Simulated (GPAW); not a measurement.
## TiSe2: relaxation of cell and atoms with M06-L+D4

TiSe2:

```xyz
3
Lattice="3.5360 0.0000 0.0000 -1.7680 3.0623 0.0000 0.0000 0.0000 6.0040" Properties=species:S:1:pos:R:3 pbc="T T T"
Se    1.7680    1.0208    4.4718
Se    0.0000    2.0415    1.5322
Ti    0.0000    0.0000    0.0000
```

* Program: GPAW 26.7.0
* Task: relaxation of cell and atoms
* Functional: M06-L
* Dispersion: D4
* Potentials or basis: GPAW PAW data sets (gpaw-data 1.2.1)
* Cutoff: 600 eV
* Basis: pw
* k mesh: 6 × 6 × 3
* Occupations: fermi-dirac, width 0.05 eV
* Spin: no spin polarisation
* Maxiter: 150
* Optimizer: BFGS
* Fmax: 0.01 eV/Å
* Max steps: 60

```json
{
 "Relaxed volume": "21.84 Å³/atom",
 "Relaxed cell": "a = 3.502 Å, b = 3.502 Å, c = 6.169 Å, α = 90.00°, β = 90.00°, γ = 120.00°",
 "Space group after relaxing (to 0.05 Å)": "P-3m1 (No. 164)",
 "Energy gained by relaxing": "7.3 meV/atom",
 "Ionic steps": "12",
 "Pressure after relaxing": "0.0 GPa",
 "Band gap on the k mesh": "none (metal or under the smearing width)",
 "Dispersion energy per atom": "-0.059 eV"
}
```

Forces on the atoms (eV/Å):
```
Se   0.000  0.000 -0.002
Se   0.000  0.000  0.002
Ti   0.000  0.000  0.000
```

The path:
```csv
step,energy change (eV),largest force (eV/Å),pressure (GPa),volume (Å³)
1,0.0000,0.3248,1.08,65.01
2,-0.0059,0.2330,0.65,65.15
3,-0.0152,0.0482,-0.57,65.51
4,-0.0160,0.0650,-0.58,65.48
5,-0.0181,0.0957,-0.13,65.04
6,-0.0181,0.0585,0.16,64.91
7,-0.0183,0.0275,0.31,64.88
8,-0.0186,0.0055,0.38,64.92
9,-0.0198,0.0266,0.39,65.10
10,-0.0212,0.0321,0.25,65.34
11,-0.0217,0.0136,0.07,65.51
12,-0.0219,0.0022,0.00,65.53
```

Final structure:
```
Se Ti
1.0
     3.50216    0.00014    0.00003
    -1.75096    3.03303   -0.00003
     0.00006   -0.00003    6.16941
Se Ti
2 1
Direct
  0.66673 0.33327 0.74414
  0.33327 0.66673 0.25586
  0.00000 0.00000 0.00000
```

Levels at points of the mesh, in eV from the Fermi level:
```
           k point  band 10  band 11  band 12  band 13  band 14  band 15
(0.00, 0.00, 0.00)    -0.08     0.57     0.57     0.63     0.64     0.67
(0.50, 0.00, 0.00)    -2.76    -2.25    -1.27     0.12     1.55     1.94
(0.50, 0.50, 0.00)    -2.76    -2.24    -1.27     0.12     1.55     1.94
```

Wall time 25 min on 1 thread of Intel(R) Xeon(R) 6975P-C (Granite Rapids), on a shared host, peak memory 1.4 GiB.

Caveat: the real-space grid changes only in steps as the cell moves; the PAW data sets were made with another functional, which shifts forces and pressure a little. Zero-point motion and thermal expansion aren't in these numbers.
